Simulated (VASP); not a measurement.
CuO:

```
Cu O
1.0
     4.16094    0.00000    0.00000
     0.00000    4.16094    0.00000
     0.00000    0.00000    3.88764
Cu O
3 3
Direct
  0.50000 0.00000 0.50000
  0.00000 0.50000 0.50000
  0.00000 0.00000 0.00000
  0.00000 0.00000 0.50000
  0.50000 0.00000 0.00000
  0.00000 0.50000 0.00000
```

Measurements of this composition are mostly on another form, of space group No. 15.

| Property | Result |
| --- | --- |
| Program | VASP 6.6.1 |
| Task | relaxation of cell and atoms |
| Functional | r2SCAN |
| Potentials or basis | VASP PAW PBE potentials, release 64 (Cu, O) |
| Cutoff | 600 eV |
| k mesh | 7 × 7 × 7 |
| Occupations | gaussian, width 0.05 eV |
| Spin | no spin polarisation |

At the start: pressure -4.1 GPa; volume 11.22 Å³/atom.

**Question.** How do energy, volume and symmetry change on relaxing?

**Answer.** Over 6 steps the energy falls by 3.9 meV/atom and the volume is 10.92 Å³/atom (-2.6 %); space group P4/mmm (No. 123, to 0.05 Å).

Step by step:
```tsv
step	energy change (eV)	largest force (eV/Å)	pressure (GPa)	volume (Å³)
1	0.0000	0.0000	-4.06	67.31
2	-0.0085	0.0000	3.20	64.58
3	-0.0220	0.0000	-0.10	65.75
4	-0.0220	0.0000	-0.24	65.78
5	-0.0230	0.0000	-0.10	65.64
6	-0.0235	0.0000	-0.16	65.53
```

Final structure:
```yaml
crystal:
  lattice:
    - [4.12152, 0.00000, 0.00000]
    - [0.00000, 4.12152, 0.00000]
    - [0.00000, 0.00000, 3.85756]
  atoms:
    - { symbol: Cu, position: [0.50000, 0.00000, 0.50000] }
    - { symbol: Cu, position: [0.00000, 0.50000, 0.50000] }
    - { symbol: Cu, position: [0.00000, 0.00000, 0.00000] }
    - { symbol: O, position: [0.00000, 0.00000, 0.50000] }
    - { symbol: O, position: [0.50000, 0.00000, 0.00000] }
    - { symbol: O, position: [0.00000, 0.50000, 0.00000] }
```

Caveat: the PAW data sets were made with another functional, which shifts forces and pressure a little; an odd number of electrons without spin polarisation forces a metal; a magnetic or distorted state may lie lower; the run has no spin polarisation.

Cost: the r2SCAN cell relaxation behind this (6 atoms in its input) took 15 min of wall time on one MPI rank of Intel Xeon 6975P-C (Granite Rapids). Launch command: `mpirun -np 1 vasp_std > vasp.out`. The host was shared with other jobs.
